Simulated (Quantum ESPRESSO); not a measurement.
# Si (Fd-3m) in Quantum ESPRESSO: a series of runs, part 2 of 2

Quantum ESPRESSO 7.5.

## (3) Phonons, LDA

File pw.in:

```
&CONTROL
  calculation = 'scf'
  prefix = 'pwscf'
  outdir = './tmp'
  pseudo_dir = './pseudo'
  tprnfor = .true.
  tstress = .true.
  disk_io = 'low'
/
&SYSTEM
  ibrav = 0
  nat = 2
  ntyp = 1
  ecutwfc = 32
  nbnd = 9
  occupations = 'smearing'
  smearing = 'fd'
  degauss = 0.00367493
/
&ELECTRONS
  conv_thr = 4d-10
  electron_maxstep = 120
  mixing_beta = 0.5
/
ATOMIC_SPECIES
Si    28.0850 Si.upf
CELL_PARAMETERS angstrom
   0.0000000000    2.7218511865    2.7218511865
   2.7218511865    0.0000000000    2.7218511865
   2.7218511865    2.7218511865    0.0000000000
ATOMIC_POSITIONS crystal
Si     0.5000000000    0.5000000000    0.5000000000
Si     0.7500000000    0.7500000000    0.7500000000
K_POINTS automatic
8 8 8 1 1 1
```

File scf2.in:

```
&CONTROL
  calculation = 'scf'
  prefix = 'pwscf'
  outdir = './tmp'
  pseudo_dir = './pseudo'
  tprnfor = .true.
  tstress = .true.
  disk_io = 'low'
/
&SYSTEM
  ibrav = 0
  nat = 2
  ntyp = 1
  ecutwfc = 32
  nbnd = 9
  occupations = 'fixed'
/
&ELECTRONS
  conv_thr = 1d-13
  electron_maxstep = 120
  mixing_beta = 0.5
  startingpot = 'file'
  startingwfc = 'file'
/
ATOMIC_SPECIES
Si    28.0850 Si.upf
CELL_PARAMETERS angstrom
   0.0000000000    2.7218511865    2.7218511865
   2.7218511865    0.0000000000    2.7218511865
   2.7218511865    2.7218511865    0.0000000000
ATOMIC_POSITIONS crystal
Si     0.5000000000    0.5000000000    0.5000000000
Si     0.7500000000    0.7500000000    0.7500000000
K_POINTS automatic
8 8 8 1 1 1
```

File ph.in:

```
phonons of Si
&INPUTPH
  prefix = 'pwscf'
  outdir = './tmp'
  tr2_ph = 1d-16
  fildyn = 'dyn'
  niter_ph = 60
  alpha_mix(1) = 0.7
  epsil = .true.
/
0.0000000000 0.0000000000 0.0000000000
```

File dynmat.in:

```
&INPUT
  fildyn = 'dyn'
  asr = 'crystal'
  lperm = .true.
  filout = 'dynmat.disp'
  fileig = 'dynmat.eig'
/
```

File dynmat_lo.in:

```
&INPUT
  fildyn = 'dyn'
  asr = 'crystal'
  filout = 'dynmat_lo.disp'
  fileig = 'dynmat_lo.eig'
  q(1) = 0
  q(2) = 0
  q(3) = 1
/
```

Potentials or basis: PseudoDojo 0.4.1 SR LDA standard.

Run with:

```sh
$ OMP_NUM_THREADS=1 pw.x -in pw.in > pw.out
$ OMP_NUM_THREADS=1 pw.x -in scf2.in > scf2.out
$ OMP_NUM_THREADS=1 ph.x -in ph.in > ph.out
$ OMP_NUM_THREADS=1 dynmat.x -in dynmat.in > dynmat.out
$ OMP_NUM_THREADS=1 dynmat.x -in dynmat_lo.in > dynmat_lo.out
```

pw.out:

```text
This program is part of the open-source Quantum ESPRESSO suite
     for quantum simulation of materials; please cite
[... 9 lines left out ...]
     --------------------
     sticks:   dense  smooth     PW     G-vecs:    dense   smooth      PW
     Sum         463     463    151                 6615     6615    1243

     Using Slab Decomposition

     bravais-lattice index     =            0
     lattice parameter (alat)  =       7.2741  a.u.
     unit-cell volume          =     272.1571 (a.u.)^3
     number of atoms/cell      =            2
     number of atomic types    =            1
     number of electrons       =         8.00
     number of Kohn-Sham states=            9
     kinetic-energy cutoff     =      32.0000  Ry
     charge density cutoff     =     128.0000  Ry
     scf convergence threshold =      4.0E-10
     mixing beta               =       0.5000
     number of iterations used =            8  plain     mixing
     Exchange-correlation= SLA  PW   NOGX NOGC
                           (   1   4   0   0   0   0   0)

     celldm(1)=   7.274083  celldm(2)=   0.000000  celldm(3)=   0.000000
     celldm(4)=   0.000000  celldm(5)=   0.000000  celldm(6)=   0.000000

     crystal axes: (cart. coord. in units of alat)
               a(1) = (   0.000000   0.707107   0.707107 )
               a(2) = (   0.707107   0.000000   0.707107 )
               a(3) = (   0.707107   0.707107   0.000000 )

     reciprocal axes: (cart. coord. in units 2 pi/alat)
               b(1) = ( -0.707107  0.707107  0.707107 )
               b(2) = (  0.707107 -0.707107  0.707107 )
               b(3) = (  0.707107  0.707107 -0.707107 )

     PseudoPot. # 1 for Si read from file:
     Si.upf
     Pseudo is Norm-conserving + core correction, Zval =  4.0
     Generated using ONCVPSP code by D. R. Hamann
     Using radial grid of 1510 points,  6 beta functions with:
                l(1) =   0
                l(2) =   0
                l(3) =   1
                l(4) =   1
                l(5) =   2
                l(6) =   2

     atomic species   valence    mass     pseudopotential
     Si                4.00    28.08500     Si( 1.00)

     48 Sym. Ops., with inversion, found (24 have fractional translation)

   Cartesian axes

     site n.     atom                  positions (alat units)
         1        Si     tau(   1) = (   0.7071068   0.7071068   0.7071068  )
         2        Si     tau(   2) = (   1.0606602   1.0606602   1.0606602  )

     number of k points=    60  Fermi-Dirac smearing, width (Ry)=  0.0037
                       cart. coord. in units 2pi/alat
        k(    1) = (   0.0441942   0.0441942   0.0441942), wk =   0.0078125
        k(    2) = (   0.1325825   0.1325825  -0.0441942), wk =   0.0234375
        k(    3) = (   0.2209709   0.2209709  -0.1325825), wk =   0.0234375
        k(    4) = (   0.3093592   0.3093592  -0.2209709), wk =   0.0234375
        k(    5) = (  -0.3093592  -0.3093592   0.3977476), wk =   0.0234375
        k(    6) = (  -0.2209709  -0.2209709   0.3093592), wk =   0.0234375
[... 52 lines left out ...]
        k(   59) = (   0.3093592   0.3093592   0.3093592), wk =   0.0078125
        k(   60) = (  -0.3093592  -0.3093592   0.9280777), wk =   0.0234375

     Dense  grid:     6615 G-vectors     FFT dimensions: (  32,  32,  32)

     Initial potential from superposition of free atoms

     starting charge       7.9989, renormalised to       8.0000
     Starting wfcs are    8 randomized atomic wfcs +    1 random wfcs

     Self-consistent Calculation

     iteration #  1     ecut=    32.00 Ry     beta= 0.50
     Davidson diagonalization with overlap
     ethr =  1.00E-02,  avg # of iterations =  6.4

     Threshold (ethr) on eigenvalues was too large:
     Diagonalizing with lowered threshold

     Davidson diagonalization with overlap
     ethr =  6.90E-04,  avg # of iterations =  1.5

     total energy              =     -17.05048107 Ry
     estimated scf accuracy    <       0.05812655 Ry

     iteration #  2     ecut=    32.00 Ry     beta= 0.50
     Davidson diagonalization with overlap
     ethr =  7.27E-04,  avg # of iterations =  1.0
[... 29 lines left out ...]
     total energy              =     -17.05015721 Ry
     estimated scf accuracy    <          2.6E-09 Ry

     iteration #  7     ecut=    32.00 Ry     beta= 0.50
     Davidson diagonalization with overlap
     ethr =  3.31E-11,  avg # of iterations =  2.0

     End of self-consistent calculation

          k = 0.0442 0.0442 0.0442 (   869 PWs)   bands (ev):

    -5.9003   5.4204   5.8767   5.8767   8.5248   8.6152   8.6152   9.4606
    13.5400

          k = 0.1326 0.1326-0.0442 (   839 PWs)   bands (ev):

    -5.6310   3.9055   5.0580   5.7607   8.5679   8.8592   9.1451  10.9334
    12.6928
[... 118 lines left out ...]
    -3.7022  -0.6347   3.8444   4.5657   8.1653   9.1171   9.9167  13.4215
    14.6354

          k =-0.6629 0.0442 0.0442 (   818 PWs)   bands (ev):

    -2.2920  -1.3434   2.9282   3.1715   6.6141   6.9791  15.2686  15.3314
    16.7398

          k =-0.5745 0.1326-0.0442 (   826 PWs)   bands (ev):

    -3.0674  -0.3965   2.6525   3.2015   7.1527   8.0476  12.8720  14.1976
    16.3345

          k =-0.4861 0.2210-0.1326 (   830 PWs)   bands (ev):

    -3.5379  -0.1508   2.7154   3.8073   7.8663  10.3945  10.6473  11.8823
    15.7483

          k =-0.4861 0.0442 0.0442 (   830 PWs)   bands (ev):

    -3.9166   0.7140   3.3446   3.5339   6.7640   7.9118  13.0356  13.1181
    16.0198

          k =-0.3977 0.1326-0.0442 (   838 PWs)   bands (ev):

    -4.4477   1.4186   3.3838   4.0504   7.6530   9.2127  10.9188  11.9151
    14.6750

          k =-0.3094 0.0442 0.0442 (   840 PWs)   bands (ev):

    -5.0945   2.7955   4.3111   4.3458   7.4206   9.5697  10.8601  11.0313
    13.4315

          k = 0.1326 0.1326 0.1326 (   836 PWs)   bands (ev):
[... 131 lines left out ...]
    -3.8358  -0.6999   4.7996   4.7996   7.3889   9.3041   9.3041  13.5328
    15.5582

          k =-0.3094-0.3094 0.9281 (   833 PWs)   bands (ev):

    -3.4807  -0.8739   3.5503   4.5275   8.1060   9.4217   9.8877  13.9956
    14.7176

     the Fermi energy is     6.2233 ev

!    total energy              =     -17.05015721 Ry
     estimated scf accuracy    <          2.3E-11 Ry
     smearing contrib. (-TS)   =      -0.00000112 Ry
     internal energy E=F+TS    =     -17.05015610 Ry

     The total energy is F=E-TS. E is the sum of the following terms:
     one-electron contribution =       4.79475853 Ry
     hartree contribution      =       1.10115747 Ry
     xc contribution           =      -6.18941303 Ry
     ewald contribution        =     -16.75665907 Ry

     convergence has been achieved in   7 iterations

     Forces acting on atoms (cartesian axes, Ry/au):

     atom    1 type  1   force =    -0.00000000    0.00000000   -0.00000000
     atom    2 type  1   force =     0.00000000   -0.00000000    0.00000000

     Total force =     0.000000     Total SCF correction =     0.000000

     Computing stress (Cartesian axis) and pressure

          total   stress  (Ry/bohr**3)                   (kbar)     P=      -25.13
  -0.00017085   0.00000000   0.00000000          -25.13        0.00        0.00
   0.00000000  -0.00017085   0.00000000            0.00      -25.13        0.00
   0.00000000   0.00000000  -0.00017085            0.00        0.00      -25.13

=------------------------------------------------------------------------------=
   JOB DONE.
=------------------------------------------------------------------------------=
```

scf2.out:

```text
This program is part of the open-source Quantum ESPRESSO suite
     for quantum simulation of materials; please cite
[... 9 lines left out ...]
     --------------------
     sticks:   dense  smooth     PW     G-vecs:    dense   smooth      PW
     Sum         463     463    151                 6615     6615    1243
[... 474 lines left out ...]
  -0.00017085  -0.00000000  -0.00000000          -25.13       -0.00       -0.00
  -0.00000000  -0.00017085  -0.00000000           -0.00      -25.13       -0.00
  -0.00000000  -0.00000000  -0.00017085           -0.00       -0.00      -25.13

=------------------------------------------------------------------------------=
   JOB DONE.
=------------------------------------------------------------------------------=
```

ph.out:

```text
This program is part of the open-source Quantum ESPRESSO suite
     for quantum simulation of materials; please cite
         "P. Giannozzi et al., J. Phys.:Condens. Matter 21 395502 (2009);
         "P. Giannozzi et al., J. Phys.:Condens. Matter 29 465901 (2017);
         "P. Giannozzi et al., J. Chem. Phys. 152 154105 (2020);
     in publications or presentations arising from this work. More details at

[... 311 lines left out ...]

     INITIALIZATION:

     DIELECTRIC CONSTANT AND EFFECTIVE CHARGES:

     DYNAMICAL MATRIX:

      Additional routines

=------------------------------------------------------------------------------=
   JOB DONE.
=------------------------------------------------------------------------------=
```

Run time: 78 s. Hardware: 1 thread of Arm Neoverse V1, shared host; peak memory 0.05 GiB.

Results:

| Quantity | Value |
| --- | --- |
| Free energy | -231.9792 eV |
| Pressure after relaxing | -2.5 GPa |
| Electronic dielectric tensor (diagonal) | 13.33 |
| Born charges (mean of the diagonal) | Si -0.00 e |
| Highest phonon frequency at Γ | 500 cm⁻¹ |
| Static dielectric tensor (diagonal) | 13.33 |

Phonon frequencies in cm⁻¹ (negative: imaginary):
```
              q point        frequencies
(0.000, 0.000, 0.000)  0 0 0 500 500 500
```

Electronic dielectric tensor:
```
13.33  0.00  0.00
 0.00 13.33  0.00
 0.00  0.00 13.33
```

Born effective charge tensors (e):
atom 1, Si
```
0.00 0.00 0.00
0.00 0.00 0.00
0.00 0.00 0.00
```
atom 2, Si
```
0.00 0.00 0.00
0.00 0.00 0.00
0.00 0.00 0.00
```

Optical modes at Γ, degenerate ones joined, polar ones without the macroscopic field:
```tsv
cm⁻¹	components	symmetry	active in	IR intensity, summed ((D/Å)²/amu)
500	3	T2g	Raman	0.00
```

Static dielectric tensor, electrons and zone-centre modes:
```
13.33  0.00  0.00
 0.00 13.33  0.00
 0.00  0.00 13.33
```

## (4) Phonons, PBE

Changes to pw.in since step 3:

```diff
@@ -13,3 +13,3 @@
   ntyp = 1
-  ecutwfc = 32
+  ecutwfc = 36
   nbnd = 9
```

File relax.in:

```
&CONTROL
  calculation = 'vc-relax'
  prefix = 'pwscf'
  outdir = './tmp'
  pseudo_dir = './pseudo'
  tprnfor = .true.
  tstress = .true.
  disk_io = 'low'
  nstep = 40
  forc_conv_thr = 0.0001
  etot_conv_thr = 1d-06
/
&SYSTEM
  ibrav = 0
  nat = 2
  ntyp = 1
  ecutwfc = 36
  nbnd = 9
  occupations = 'smearing'
  smearing = 'fd'
  degauss = 0.00367493
/
&ELECTRONS
  conv_thr = 4d-10
  electron_maxstep = 120
  mixing_beta = 0.5
/
&IONS
  ion_dynamics = 'bfgs'
/
&CELL
  cell_dynamics = 'bfgs'
  press = 0
  press_conv_thr = 0.2
/
ATOMIC_SPECIES
Si    28.0850 Si.upf
CELL_PARAMETERS angstrom
   0.0000000000    2.7218511865    2.7218511865
   2.7218511865    0.0000000000    2.7218511865
   2.7218511865    2.7218511865    0.0000000000
ATOMIC_POSITIONS crystal
Si     0.5000000000    0.5000000000    0.5000000000
Si     0.7500000000    0.7500000000    0.7500000000
K_POINTS automatic
8 8 8 1 1 1
```

Changes to scf2.in since step 3:

```diff
@@ -13,3 +13,3 @@
   ntyp = 1
-  ecutwfc = 32
+  ecutwfc = 36
   nbnd = 9
@@ -27,5 +27,5 @@
 CELL_PARAMETERS angstrom
-   0.0000000000    2.7218511865    2.7218511865
-   2.7218511865    0.0000000000    2.7218511865
-   2.7218511865    2.7218511865    0.0000000000
+   0.0000000000    2.7342546634    2.7342546634
+   2.7342546634    0.0000000000    2.7342546634
+   2.7342546634    2.7342546634    0.0000000000
 ATOMIC_POSITIONS crystal
```

ph.in is that of step 3.

dynmat.in is that of step 3.

dynmat_lo.in is that of step 3.

Potentials or basis: PseudoDojo 0.4.1 SR PBE standard.

Run with:

```sh
$ OMP_NUM_THREADS=1 pw.x -in pw.in > pw.out
$ OMP_NUM_THREADS=1 pw.x -in relax.in > relax.out
$ OMP_NUM_THREADS=1 pw.x -in scf2.in > scf2.out
$ OMP_NUM_THREADS=1 ph.x -in ph.in > ph.out
$ OMP_NUM_THREADS=1 dynmat.x -in dynmat.in > dynmat.out
$ OMP_NUM_THREADS=1 dynmat.x -in dynmat_lo.in > dynmat_lo.out
```

pw.out:

```text
This program is part of the open-source Quantum ESPRESSO suite
     for quantum simulation of materials; please cite
         "P. Giannozzi et al., J. Phys.:Condens. Matter 21 395502 (2009);
         "P. Giannozzi et al., J. Phys.:Condens. Matter 29 465901 (2017);
         "P. Giannozzi et al., J. Chem. Phys. 152 154105 (2020);
     in publications or presentations arising from this work. More details at

     Message from routine setup:
     using ibrav=0 with symmetry is DISCOURAGED, use correct ibrav instead

     G-vector sticks info
     --------------------
     sticks:   dense  smooth     PW     G-vecs:    dense   smooth      PW
     Sum         517     517    163                 7823     7823    1459

     Using Slab Decomposition

     bravais-lattice index     =            0
     lattice parameter (alat)  =       7.2741  a.u.
     unit-cell volume          =     272.1571 (a.u.)^3
     number of atoms/cell      =            2
     number of atomic types    =            1
     number of electrons       =         8.00
     number of Kohn-Sham states=            9
[... 167 lines left out ...]

     End of self-consistent calculation

          k = 0.0442 0.0442 0.0442 (   956 PWs)   bands (ev):

    -5.7094   5.6216   6.0701   6.0701   8.7627   8.8310   8.8310   9.8043
    13.7152
[... 293 lines left out ...]
    -3.2937  -0.6644   3.7554   4.7159   8.3818   9.6793  10.1108  14.3347
    15.0096

     the Fermi energy is     6.4608 ev

!    total energy              =     -16.92505856 Ry
     estimated scf accuracy    <          5.5E-11 Ry
     smearing contrib. (-TS)   =      -0.00000051 Ry
     internal energy E=F+TS    =     -16.92505805 Ry

     The total energy is F=E-TS. E is the sum of the following terms:
     one-electron contribution =       4.90583560 Ry
     hartree contribution      =       1.10145873 Ry
     xc contribution           =      -6.17569332 Ry
     ewald contribution        =     -16.75665906 Ry

     convergence has been achieved in   7 iterations

     Forces acting on atoms (cartesian axes, Ry/au):

     atom    1 type  1   force =    -0.00000000    0.00000000    0.00000000
     atom    2 type  1   force =     0.00000000   -0.00000000   -0.00000000

     Total force =     0.000000     Total SCF correction =     0.000000

     Computing stress (Cartesian axis) and pressure

          total   stress  (Ry/bohr**3)                   (kbar)     P=       12.44
   0.00008454   0.00000000   0.00000000           12.44        0.00        0.00
   0.00000000   0.00008454   0.00000000            0.00       12.44        0.00
   0.00000000   0.00000000   0.00008454            0.00        0.00       12.44

=------------------------------------------------------------------------------=
   JOB DONE.
=------------------------------------------------------------------------------=
```

relax.out:

```text
This program is part of the open-source Quantum ESPRESSO suite
     for quantum simulation of materials; please cite
         "P. Giannozzi et al., J. Phys.:Condens. Matter 21 395502 (2009);
         "P. Giannozzi et al., J. Phys.:Condens. Matter 29 465901 (2017);
         "P. Giannozzi et al., J. Chem. Phys. 152 154105 (2020);
[... 2299 lines left out ...]
  -0.00000000   0.00000015   0.00000000           -0.00        0.02        0.00
   0.00000000  -0.00000000   0.00000015            0.00       -0.00        0.02

=------------------------------------------------------------------------------=
   JOB DONE.
=------------------------------------------------------------------------------=
```

Run time: 1.9 min. Hardware: 1 thread of Arm Neoverse V1, shared host; peak memory 0.05 GiB.

What came out:

| Item | Value |
| --- | --- |
| Free energy | -230.2794 eV |
| Relaxed volume | 20.44 Å³/atom |
| Relaxed cell | a = 3.867 Å, b = 3.867 Å, c = 3.867 Å, α = 60.00°, β = 60.00°, γ = 60.00° |
| Space group after relaxing (to 0.05 Å) | Fd-3m (No. 227) |
| Pressure after relaxing | 0.0 GPa |
| Electronic dielectric tensor (diagonal) | 12.98 |
| Born charges (mean of the diagonal) | Si -0.00 e |
| Highest phonon frequency at Γ | 503 cm⁻¹ |
| Static dielectric tensor (diagonal) | 12.98 |

The path:
| step | energy change (eV) | largest force (eV/Å) | pressure (GPa) | volume (Å³) |
| --- | --- | --- | --- | --- |
| 1 | 0.0000 | 0.0000 | 1.24 | 40.33 |
| 2 | -0.0015 | 0.0000 | 0.66 | 40.59 |
| 3 | -0.0021 | 0.0000 | 0.03 | 40.87 |
| 4 | -0.0021 | 0.0000 | 0.00 | 40.88 |

Final structure:
```cif
data_structure
_symmetry_space_group_name_H-M 'P 1'
_symmetry_Int_Tables_number 1
_cell_length_a 3.8668
_cell_length_b 3.8668
_cell_length_c 3.8668
_cell_angle_alpha 60.000
_cell_angle_beta 60.000
_cell_angle_gamma 60.000
_cell_volume 40.88
loop_
_atom_site_label
_atom_site_type_symbol
_atom_site_fract_x
_atom_site_fract_y
_atom_site_fract_z
_atom_site_occupancy
Si1 Si 0.50000 0.50000 0.50000 1
Si2 Si 0.75000 0.75000 0.75000 1
```

Phonon frequencies in cm⁻¹ (negative: imaginary):
```
              q point        frequencies
(0.000, 0.000, 0.000)  1 1 1 503 503 503
```

Electronic dielectric tensor:
```
12.98  0.00  0.00
 0.00 12.98  0.00
 0.00  0.00 12.98
```

Born effective charge tensors (e):
atom 1, Si
```
0.00 0.00 0.00
0.00 0.00 0.00
0.00 0.00 0.00
```
atom 2, Si
```
0.00 0.00 0.00
0.00 0.00 0.00
0.00 0.00 0.00
```

Optical modes at Γ, degenerate ones joined, polar ones without the macroscopic field:
| cm⁻¹ | components | symmetry | active in | IR intensity, summed ((D/Å)²/amu) |
| --- | --- | --- | --- | --- |
| 503 | 3 | T2g | Raman | 0.00 |

Static dielectric tensor, electrons and zone-centre modes:
```
12.98  0.00  0.00
 0.00 12.98  0.00
 0.00  0.00 12.98
```
